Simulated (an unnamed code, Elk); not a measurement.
## Be: Kohn–Sham core eigenvalues

```
CELL_PARAMETERS angstrom
2.29950 0.00000 0.00000
-1.14975 1.99143 0.00000
0.00000 0.00000 3.60090
ATOMIC_POSITIONS crystal
Be 0.33333 0.66667 0.25000
Be 0.66667 0.33333 0.75000
```

Atom numbers follow the list: Be1, Be2.

The geometry is COD entry 9012017, unchecked; take it as a test cell. It was measured hot, at 658 K.

Method: Elk 11.2.3 with local patches, DFT, PBE, all-electron APW+lo, Dirac cores, scalar-relativistic bands.

Settings: a Γ-centred 14×14×8 k mesh, Fermi–Dirac smearing of 0.0272 eV, R·Kmax = 8 on the mean sphere radius, lmax = 10, no spin polarisation; the unnamed code's LAPW agrees with Elk's plain run of this crystal in finding no gap (where the two part, Elk's levels and gaps are left out).

Levels are Kohn–Sham eigenvalues in eV below the Fermi level. Cores are solved by the Dirac equation on point nuclei, without Breit or QED terms; the bands are scalar-relativistic. These are initial-state values: measured binding energies are usually larger (except deep s levels of the heaviest atoms), while splittings and shifts carry over better.

Be1 (sphere radius 1.80 bohr, 2.87 e inside): 1s 100.19

Shifts from these values (positive: deeper below the Fermi level) under changes of the run:

```tsv
change	Be1 1s (eV)
functional revPBE	+0.22
volume scaled by 1.02	+0.06
functional LDA	-1.56
volume scaled by 0.96	-0.11
volume scaled by 0.98	-0.06
volume scaled by 1.04	+0.11
```

Wall-clock times with 2 atoms in the input: unnamed code, 8.7 s, on one thread of Arm Neoverse processors (where recorded). Some hosts were shared, so the times are rough. The unnamed code was a development build.
